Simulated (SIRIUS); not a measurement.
Input of a SIRIUS 7.10.0 run:

Contents of sirius.json:

```json
{
  "control": {
    "processing_unit": "cpu",
    "verbosity": 2,
    "num_bands_to_print": 31,
    "print_forces": true,
    "print_stress": true
  },
  "parameters": {
    "electronic_structure_method": "pseudopotential",
    "xc_functionals": ["XC_GGA_X_PBE", "XC_GGA_C_PBE"],
    "gk_cutoff": 9.3,
    "pw_cutoff": 18.6,
    "ngridk": [5, 5, 5],
    "shiftk": [0, 0, 0],
    "smearing": "fermi_dirac",
    "smearing_width": 0.0018374661,
    "num_bands": 31,
    "num_mag_dims": 0,
    "num_dft_iter": 100,
    "energy_tol": 1e-08,
    "density_tol": 1e-06
  },
  "iterative_solver": {
    "type": "davidson",
    "min_tolerance": 1e-09,
    "tolerance_scale": [0.1, 0.25]
  },
  "mixer": {
    "type": "anderson",
    "beta": 0.7,
    "max_history": 8
  },
  "settings": {
    "tol_ne": 1e-10,
    "pseudo_grid_cutoff": 6.5
  },
  "unit_cell": {
    "lattice_vectors": [
      [1.0, 0.0, 0.0],
      [0.0, 1.0, 0.0],
      [0.0, 0.0, 1.0]
    ],
    "lattice_vectors_scale": 7.8800395106,
    "atom_coordinate_units": "lattice",
    "atom_types": ["Ti", "Al", "C"],
    "atom_files": {
      "Ti": "Ti.json",
      "C": "C.json",
      "Al": "Al.json"
    },
    "atoms": {
      "Ti": [
        [0.0, 0.5, 0.5],
        [0.5, 0.0, 0.5],
        [0.5, 0.5, 0.0]
      ],
      "Al": [
        [0.0, 0.0, 0.0]
      ],
      "C": [
        [0.5, 0.5, 0.5]
      ]
    }
  }
}
```

Potentials or basis: in-house norm-conserving set, PBE (scalar relativistic).

The run is started by

```console
$ upf_to_json Ti.upf
$ upf_to_json C.upf
$ upf_to_json Al.upf
$ OMP_NUM_THREADS=1 sirius.scf --input=sirius.json --output=out.json --task=0
```

Task: What does it give for the pressure?

Result: 1.0 GPa.

Task: Predict the band gap on the k mesh.

Result: None (metal or under the smearing width).

The PBE single point behind this (5 atoms in its input) needed 84 s on one thread of Arm Neoverse V1. The host was shared with other jobs.
